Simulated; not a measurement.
Runs of the program on NbCo2. The structure is cubic, space group Fd-3m (No. 227). The conventional cell has a = 6.774 Å, b = 6.774 Å, c = 6.774 Å, α = 90.00°, β = 90.00°, γ = 90.00°. Nb (site symmetry -43m) has 12 Co at 2.81 Å and 4 Nb at 2.93 Å as nearest neighbours. Around Co (site symmetry -3m) lie 6 Co at 2.39 Å.

```tsv
level	cutoff (eV)	gap on the mesh (eV)	pressure (GPa)	moment (μB)	relaxed volume (Å³/atom)
revPBE	420	none	0.0	1.12	12.89
r2SCAN	500	none	0.0	(a)	(b)
RPBE	420	none	0.0	1.28	(c)
PBE	420	none	0.0	0.61	12.70
```

Alike in all rows: task relaxation of cell and atoms; potentials or basis built-in PAW; spin collinear, ferromagnetic start; cell relaxed; k mesh 7 × 7 × 7; smearing fermi-dirac 0.05 eV.

Problem. Fill in the values left out.

Solution. (a) 6.68; (b) 12.98; (c) 12.97.

Caveats: the plane-wave basis is chosen anew once the cell has moved, so the energies of steps on either side of that aren't comparable; the PAW data sets come from PBE, with cores solved anew for the run's functional, which leaves a small shift of forces and pressure (some runs); the magnetic or orbital state may not be the lowest (some runs); the starting moments weren't kept (some runs).

A k mesh can miss the band edges, and the runs leave out spin-orbit coupling on Nb.

A gap of «none» marks a metal or a gap under the smearing width.

Wall times with 6 atoms in the input: revPBE cell relaxation, 27 s; RPBE cell relaxation, 29 s; PBE cell relaxation, 29 s; r2SCAN cell relaxation, 62 s. They ran on 2 threads of Arm Neoverse V2. Each time covers all that its run computed. The hosts were shared with other jobs. The program was a development build.
